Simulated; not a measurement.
# SnO (Pmn2_1): notebook, part 2 of 2

The steps go on from the part before.

**3. Phonons, PBEsol**

File input.yaml:

```yaml
crystal:
  lattice:
    - [3.355005, 0.0, 0.0]
    - [0.0, 5.674104, 0.0]
    - [0.0, 0.0, 4.22197]
  atoms:
    - { symbol: Sn, position: [0.5, 0.768091, 0.013144] }
    - { symbol: Sn, position: [0.0, 0.231909, 0.513144] }
    - { symbol: O, position: [0.5, 0.10875, 0.236857] }
    - { symbol: O, position: [0.0, 0.89125, 0.736857] }
hamiltonian:
  xc: pbesol
  pseudopotentials: { kind: paw }
kpoints:
  mp_grid: { grid: [8, 4, 6] }
scf:
  occupations: { method: fixed }
phonons:
  method: dfpt
  dielectric: true
  rigid_motions: translations
```

Potentials or basis: built-in PAW.

On the command line:

```sh
> dft run input.yaml --threads 2 --pin off --max-ram 5632MiB --backend cpu --events-out ev --progress --plain --runs-dir out
```

Output:

```text
Warning: RAYON_NUM_THREADS=2 ignored (pool sized by the plan → 2); use --threads N
Engine: dft, aarch64-unknown-linux-gnu
Pseudopotentials: kind: paw
Pseudopotential: Sn, paw, valence charge 14, recommended cutoff 420 eV (normal), Sn.paw
Pseudopotential: O, paw, valence charge 6, recommended cutoff 420 eV (normal), O.paw
Functional definition: PBEsol
  exchange = pbesol_x
  correlation = pbesol_c
Crystal: 4 atoms, lattice volume = 80.372 Å³
Basis set: ecut = 420 eV, 1551 PW (Γ), exchange–correlation on 48×80×60 points (8 copies of the dense FFT grid, shifted against one another)
Bands: 24, of which v1, the nominal top of the filled ones, is band 20 counted from 1 (19 counted from 0)
Symmetry: 4 space group operations
k-points: 100 of 192 (irreducible under 1 space group operation, time reversal used)
Non-local potential: Sn, projectors of the file, l = 0: 2, l = 1: 2, l = 2: 2, l = 3: 2
Non-local potential: O, projectors of the file, l = 0: 2, l = 1: 2, l = 2: 1
PAW form: soft (Blöchl's): semilocal exchange-correlation on the pseudo side does not see the compensation charge
PAW frozen core: Sn, regenerated for the run's functional, and the local potential with it (the file was generated under x = pbe(κ = 0.804, μ = 0.2195149727645171), c = pbe(β = 0.06672455060314922))
PAW frozen core: O, regenerated for the run's functional, and the local potential with it (the file was generated under x = pbe(κ = 0.804, μ = 0.2195149727645171), c = pbe(β = 0.06672455060314922))
PAW one-centre angular grid: Sn, 590 points (default); XC on 64 Gauss nodes
PAW one-centre angular grid: O, 110 points (default); XC on 64 Gauss nodes
Initial density: superposition of atomic densities (neutral atoms: chi_scale 0, normalization atom), corrected by the library's trained network
Initial wavefunctions: pseudopotential atomic-orbital guess
Functional: x = pbesol(κ = 0.804, μ = 0.12345679012345678), c = pbesol(β = 0.046)
SCF iter   1: F=—  HF=-13021.033256 eV  |F-HF|=—  |Δ(HF+E_count)|=         —  Δρ=1.39e-2  dr2=1.50e-1  ethr=1.77e-3  ⟨swp⟩=5.0  Hψ=9280  notcnv=0  defer=194
preconditioner: auto → Resta (q_TF=auto, 2.429 Å⁻¹)  ε∞=3.2  [insulator: Δε(μ)=1.238 eV  Ē_g=17.501 eV  n_scr=20 (ndim 8)  ℏωp=26.2 eV  f_vac=0.008  ε∞_Penn≈3.2]
SCF iter   2: F=—  HF=-13021.007637 eV  |F-HF|=—  |Δ(HF+E_count)|=   2.56e-2  Δρ=6.35e-3  dr2=2.59e-2  ethr=3.75e-4  ⟨swp⟩=2.0  Hψ=4201  notcnv=0  defer=200
SCF iter   3: F=—  HF=-13021.001981 eV  |F-HF|=—  |Δ(HF+E_count)|=   5.66e-3  Δρ=1.10e-3  dr2=5.21e-4  ethr=6.48e-5  ⟨swp⟩=2.0  Hψ=3321  notcnv=0  defer=200
SCF iter   4: F=—  HF=-13021.002028 eV  |F-HF|=—  |Δ(HF+E_count)|=   4.76e-5  Δρ=2.24e-4  dr2=4.83e-5  ethr=1.30e-6  ⟨swp⟩=2.0  Hψ=4600  notcnv=0  defer=200
SCF iter   5: F=—  HF=-13021.002033 eV  |F-HF|=—  |Δ(HF+E_count)|=   4.87e-6  Δρ=6.42e-5  dr2=3.55e-6  ethr=1.21e-7  ⟨swp⟩=2.0  Hψ=3200  notcnv=0  defer=21
SCF iter   6: F=—  HF=-13021.002033 eV  |F-HF|=—  |Δ(HF+E_count)|=   2.23e-7  Δρ=1.37e-5  dr2=1.58e-7  ethr=8.89e-9  ⟨swp⟩=3.0  Hψ=4404  notcnv=0
SCF iter   7: F=—  HF=-13021.002033 eV  |F-HF|=—  |Δ(HF+E_count)|=   9.49e-8  Δρ=3.68e-6  dr2=1.30e-8  ethr=3.94e-10  ⟨swp⟩=2.0  Hψ=3200  notcnv=0
SCF iter   8: F=—  HF=-13021.002033 eV  |F-HF|=—  |Δ(HF+E_count)|=  8.48e-10  Δρ=9.21e-7  dr2=8.00e-10  ethr=3.25e-11  ⟨swp⟩=2.0  Hψ=4395  notcnv=0
SCF iter   9: F=-13021.002033 eV  HF=-13021.002033 eV  |F-HF|=7.28e-12  |Δ(HF+E_count)|=  6.91e-11  Δρ=1.83e-7  dr2=3.43e-11  ethr=1.00e-12  ⟨swp⟩=9.0  Hψ=15167  notcnv=0
SCF 1 converged in 9 iterations: F = -13021.002033 eV  dr2 = 3.43e-11
DFPT response loops at Γ: preconditioner auto → Resta (q_TF=auto, 2.429 Å⁻¹)  ε∞=6.7 (no band partly filled); β = 1.00, the filter's whole step (`scf.mixing.beta` (0.50) is not read by the response loops at its default; to damp them type it under 1.00, their step now; it binds the ground state too); Broyden in place of MSR1
── the response to a field inside a basis, on 10×6×8 k-points: an SCF that follows is theirs, and a resumed run solves both again ──
Bands: 21, of which v1, the nominal top of the filled ones, is band 20 counted from 1 (19 counted from 0)
k-points: 60 of 480 (time reversal used)
Initial density: handed on by an earlier stage of this run
Initial wavefunctions: pseudopotential atomic-orbital guess (no wavefunctions were taken with the density)
Eigensolver: Dense (60 Hₖ)
SCF iter   1: F=—  HF=-13021.000844 eV  |F-HF|=—  |Δ(HF+E_count)|=         —  Δρ=4.46e-4  dr2=2.77e-5  ethr=1.00e-1
preconditioner: auto → Resta (q_TF=auto, 2.429 Å⁻¹)  ε∞=3.7  [insulator: Δε(μ)=1.628 eV  Ē_g=16.060 eV  n_scr=20 (ndim 8)  ℏωp=26.2 eV  f_vac=0.007  ε∞_Penn≈3.7]
SCF iter   2: F=—  HF=-13021.000850 eV  |F-HF|=—  |Δ(HF+E_count)|=   5.92e-6  Δρ=2.07e-4  dr2=1.23e-5  ethr=6.92e-8
SCF iter   3: F=—  HF=-13021.000852 eV  |F-HF|=—  |Δ(HF+E_count)|=   2.13e-6  Δρ=1.03e-4  dr2=1.51e-6  ethr=3.08e-8
SCF iter   4: F=-13021.000853 eV  HF=-13021.000853 eV  |F-HF|=4.82e-9  |Δ(HF+E_count)|=   6.94e-7  Δρ=5.03e-6  dr2=1.10e-8  ethr=3.78e-9
SCF 1 converged in 4 iterations: F = -13021.000853 eV  dr2 = 1.10e-8
DFPT response loops at Γ: preconditioner auto → Resta (q_TF=auto, 2.429 Å⁻¹)  ε∞=6.1 (no band partly filled); β = 1.00, the filter's whole step (`scf.mixing.beta` (0.50) is not read by the response loops at its default; to damp them type it under 1.00, their step now; it binds the ground state too); Broyden in place of MSR1
WARN: field response: ε∞ stands inside a basis, on 10×6×8 points; the force constants stand on the 8×4×6 k-mesh, whose period is 11.00 times the interband length at k = (0.3750, -0.5000, 0.0000), direct gap 1.983 eV, under 14: take them and everything formed from them as unconverged, and compare with a denser kpoints.mp_grid
SCF converged after 9 iterations
[... 25 lines left out ...]
  k-point 99: bands = ["-13.9610", "-13.9610", "-13.5594", "-13.5594", "-13.4862", "-13.4862", "-13.4791", "-13.4791", "-13.4017", "-13.4017", "-10.0307", "-10.0307", "-0.0960", "-0.0960", "2.9543", "2.9543", "3.7311", "3.7311", "6.7223", "6.7223", "9.5375", "9.5375", "11.2664", "11.2664"]
--- Phonons (Γ-DFPT): 6 representative perturbations + reference, on 100 of 192 k-points (Σ response iterations 20) ---
  k mesh reduced under 1 symmetry operation, with k and −k counted as one. Each operation leaves every solved perturbation unchanged. A smaller set is not considered because the run solves the response to a homogeneous field
  ASR residual: 1.315e-4 → 0.000e0 eV/Å²; symmetrization residual: 4.704e-6 eV/Å²
  ASR residual per site (eV/Å²): 7.21e-5 7.21e-5 1.32e-4 1.32e-4
  Γ frequencies (cm⁻¹): 0.00 0.00 0.00 94.06 131.91 148.30 216.03 305.67 315.52 374.90 441.80 471.09
  ε∞ (high-frequency dielectric tensor):
        8.028766     0.000000     0.000000
        0.000000     6.668524     0.000000
        0.000000     0.000000     6.013374
  ε⁰ (static dielectric tensor: ions relaxed, cell fixed):
       15.127149    -0.000000    -0.000000
       -0.000000    10.680027    -0.000000
       -0.000000    -0.000000    11.849475
  ε⁰ − ε∞ (ionic part):
        7.098382    -0.000000    -0.000000
       -0.000000     4.011503    -0.000000
       -0.000000    -0.000000     5.836101
  softest optical mode at Γ: 94.06 cm⁻¹; the repairs (sum rule, projections) moved no ω² at Γ by more than (1.87 cm⁻¹)²
  Born effective charges Z* (e; rows j = field, columns β = displacement):
    site 0:
         2.85249   -0.00000    0.00000
        -0.00000    2.72812   -0.01348
        -0.00000    0.61244    2.24906
    site 1:
         2.85249    0.00000   -0.00000
        -0.00000    2.72812    0.01348
        -0.00000   -0.61244    2.24906
    site 2:
        -2.85249   -0.00000    0.00000
         0.00000   -2.72812   -0.99801
         0.00000   -1.48265   -2.24906
    site 3:
        -2.85249   -0.00000    0.00000
        -0.00000   -2.72812    0.99801
        -0.00000    1.48265   -2.24906
  Z* charge neutrality: 4.477e-3 e pre-enforcement
  solved inside a basis spanned on kpoints, on 10×6×8 k-points, its susceptibility summed on 14×8×10: ε∞ is read to err by 3.4e-2, Z* by 2.7e-2 e (field_mesh: kpoints solves on kpoints); Z* is corrected for what the basis lacks
  optical modes at Γ without the LO–TO term, one row a degenerate level:
      ω (cm⁻¹)  modes    IR ((D/Å)²/amu)
         94.06      1             0.0000
        131.91      1             0.0161
        148.30      1             2.3442
        216.03      1             0.4481
        305.67      1             4.4567
        315.52      1            26.6291
        374.90      1             0.0000
        441.80      1            20.2476
        471.09      1            22.7574
  optical modes at Γ + LO–TO along q̂ = [1.0000, 0.0000, 0.0000]:
      ω (cm⁻¹)  modes    IR ((D/Å)²/amu)
         94.06      1             0.0000
        131.91      1             0.0161
        148.30      1             2.3442
        216.03      1             0.4481
        305.67      1             4.4567
[... 11 lines left out ...]
        321.70      1             1.3815
        374.90      1             0.0000
        441.80      1            20.2476
        565.86      1            25.8430
  optical modes at Γ + LO–TO along q̂ = [0.0000, 0.0000, 1.0000]:
      ω (cm⁻¹)  modes    IR ((D/Å)²/amu)
         94.06      1             0.0000
        131.91      1             0.0161
        168.20      1             0.8392
        219.77      1             0.2960
        305.67      1             4.4567
        315.52      1            26.6291
        374.90      1             0.0000
        471.09      1            22.7574
        537.53      1            21.9047
```

optical_modes.tsv:

```text
# format = dft-optical-modes/1
# cell_volume_ang3 = 8.037215376115671e1
# eps_inf = 8.028766396049072e0 0e0 0e0 0e0 6.6685244765472795e0 0e0 0e0 0e0 6.013374296715053e0
[... 9 lines left out ...]
0e0	0e0	0e0	3.155192952560352e2	1	2.6629144393469073e1	1.1542370728256317e0	8.51310797434678e-17	-3.692033872699745e-17	6.27886671543733e-33	-2.7230699605146708e-33	1.1809631173769706e-33
[... 28 lines left out ...]
0e0	0e0	1e0	4.710934438621897e2	1	2.2757412710289938e1	6.898203674151526e-33	8.248943950030823e-17	-3.520293355662735e-32	9.864173269589579e-1	-4.209603535966855e-16	1.7964771548221153e-31
0e0	0e0	1e0	5.37527516237073e2	1	2.1904713781604606e1	1.880170733705377e-33	2.9099253535031843e-32	4.225093642986262e-17	4.503668422852664e-31	6.53914396828253e-16	9.494571940720486e-1
```

second_order_force_constants.tsv:

```text
# format = dft-second-order-force-constants/2
# a1_ang = 3.355005e0 0e0 0e0
# a2_ang = 0e0 5.674104e0 0e0
[... 41 lines left out ...]
1	1	0	0	0	1	5.388734879246718e0	3.0605682664462024e-23	1.6543612251060553e-24	3.0605682664462024e-23	1.1606607003447287e1	1.724248569702828e0	1.6543612251060553e-24	1.7242485697028285e0	7.154528954835297e0
[... 8 lines left out ...]
3	2	0	0	0	2	-1.4357257532888035e0	-1.1890721305449773e-23	-6.617444900424222e-24	1.1890721305449773e-23	3.883134161694217e-1	-3.8904824132400107e-1	-6.617444900424222e-24	3.8904824132400107e-1	-1.7956588462361793e0
3	3	0	0	0	3	6.597217341894295e0	-2.2333876538931747e-23	8.271806125530277e-24	-2.2333876538931747e-23	8.064216150646597e0	-3.9139824549939823e0	8.271806125530277e-24	-3.9139824549939832e0	6.957999554322133e0
```

It took 2.1 min on 2 threads of Arm Neoverse V2, shared host; peak memory 1.2 GiB.

Results:

| Property | Result |
| --- | --- |
| Free energy | -13021.0020 eV |
| Band gap on the k mesh | 1.34 eV, indirect (least direct gap 1.98 eV) |
| Electronic dielectric tensor (diagonal) | 8.03, 6.67, 6.01 |
| Born charges (mean of the diagonal) | Sn +2.61; O -2.61 e |
| Highest phonon frequency at Γ, LO-TO splitting left out | 471 cm⁻¹ |
| Static dielectric tensor (diagonal) | 15.13, 10.68, 11.85 |

Phonon frequencies in cm⁻¹ (negative: imaginary):
```csv
q point,frequencies
"(0.000, 0.000, 0.000)",0 0 0 94 132 148 216 306 316 375 442 471
```

Electronic dielectric tensor:
```
8.03 0.00 0.00
0.00 6.67 0.00
0.00 0.00 6.01
```

Born effective charge tensors (e):
atom 1, Sn
```
 2.85  0.00  0.00
 0.00  2.73 -0.01
 0.00  0.61  2.25
```
atom 2, Sn
```
 2.85  0.00  0.00
 0.00  2.73  0.01
 0.00 -0.61  2.25
```
atom 3, O
```
-2.85  0.00  0.00
 0.00 -2.73 -1.00
 0.00 -1.48 -2.25
```
atom 4, O
```
-2.85  0.00  0.00
 0.00 -2.73  1.00
 0.00  1.48 -2.25
```

Static dielectric tensor, electrons and zone-centre modes:
```
15.13  0.00  0.00
 0.00 10.68  0.00
 0.00  0.00 11.85
```

Caveat: spin-orbit coupling is left out, which moves the levels of the heavy elements; the PAW data sets come from PBE, with cores solved anew for the run's functional, which leaves a small shift of forces and pressure. A k mesh can miss the band edges.
